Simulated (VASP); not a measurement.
# Si: local potentials

Si, Fd-3m (no. 227), 2 atoms in the cell. PBEsol, local potentials; PAW potentials Si (PBE set).

## Input

INCAR.step1:
```
ALGO = Normal
EDIFF = 1E-6
ENCUT = 750
GGA = PS
ISMEAR = 0
KPAR = 2
LASPH = True
LCHARG = False
LREAL = False
LVHAR = True
LWAVE = True
NBANDS = 11
NELM = 120
PREC = Accurate
SIGMA = 0.02
```

INCAR.step2, as INCAR.step1 but for:
```
- LVHAR = True
- LWAVE = True
+ ISTART = 1
+ LVTOT = True
+ LWAVE = False
```

KPOINTS:
```
Automatic mesh
0
Gamma
  12 12 12
  0 0 0
```

POSCAR:
```
Si
1.0
    0.0000000000      2.7218511865      2.7218511865
    2.7218511865      0.0000000000      2.7218511865
    2.7218511865      2.7218511865      0.0000000000
Si
2
Direct
    0.5000000000      0.5000000000      0.5000000000
    0.7500000000      0.7500000000      0.7500000000
```

Commands (each step's output is kept before the next begins):
```
cat potpaw_PBE.64/Si/POTCAR > POTCAR
cp INCAR.step1 INCAR
mpirun -np 2 vasp_std > vasp.out
cp INCAR.step2 INCAR
mpirun -np 2 vasp_std > vasp.out
```

## Result

- Top filled level over the potential at the emptiest point (eV): -3.72
- Mean exchange-correlation potential (eV): -9.53
- Exchange-correlation potential at the emptiest point (eV): -5.55

Limits: the top filled level is the valence top on the mesh where the run has a gap and the Fermi level where it has none, and both move with the k mesh.

VASP 6.6.1 took 34 s on 2 cores (Intel Xeon Platinum 8488C (Sapphire Rapids)), a shared host.
